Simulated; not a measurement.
# YS under pressure

Computed with DFT PBEsol, scalar-relativistic, plane waves, PAW. Settings: 420 eV plane-wave cutoff, Γ-centred 14×14×14 mesh, Fermi-Dirac smearing of 0.15 eV. No spin polarisation. Phonons by linear response, acoustic sum rule imposed.

Equilibrium structure at this level:
```cif
data_structure
_symmetry_space_group_name_H-M 'P 1'
_symmetry_Int_Tables_number 1
_cell_length_a 3.8622
_cell_length_b 3.8622
_cell_length_c 3.8622
_cell_angle_alpha 60.000
_cell_angle_beta 60.000
_cell_angle_gamma 60.000
_cell_volume 40.74
loop_
_atom_site_label
_atom_site_type_symbol
_atom_site_fract_x
_atom_site_fract_y
_atom_site_fract_z
_atom_site_occupancy
Y1 Y 0.50000 0.50000 0.50000 1
S1 S 0.00000 0.00000 0.00000 1
```

In a metal, frequencies and elastic constants depend on the k mesh and the smearing, soft modes and shear constants most. Spin polarisation was left out, and a magnetic state may lie lower.

Optical modes at Γ (cm⁻¹) at zero pressure: 296.

Q: Under hydrostatic pressure the same modes lie at 326 cm⁻¹. What is the pressure, and how much has the cell shrunk?

A: 6 GPa; the volume is 5.1 % smaller.

Of two timed runs behind this (PBEsol phonon), the shorter took 35 s of wall time and the longer 37 s, on one thread of Arm Neoverse V2. Launch command: `dft run input.yaml --threads 1 --pin off --max-ram 3072MiB --backend cpu --events-out ev --progress --plain --runs-dir out`. The hosts were shared, so the times are rough. The program was a development build.
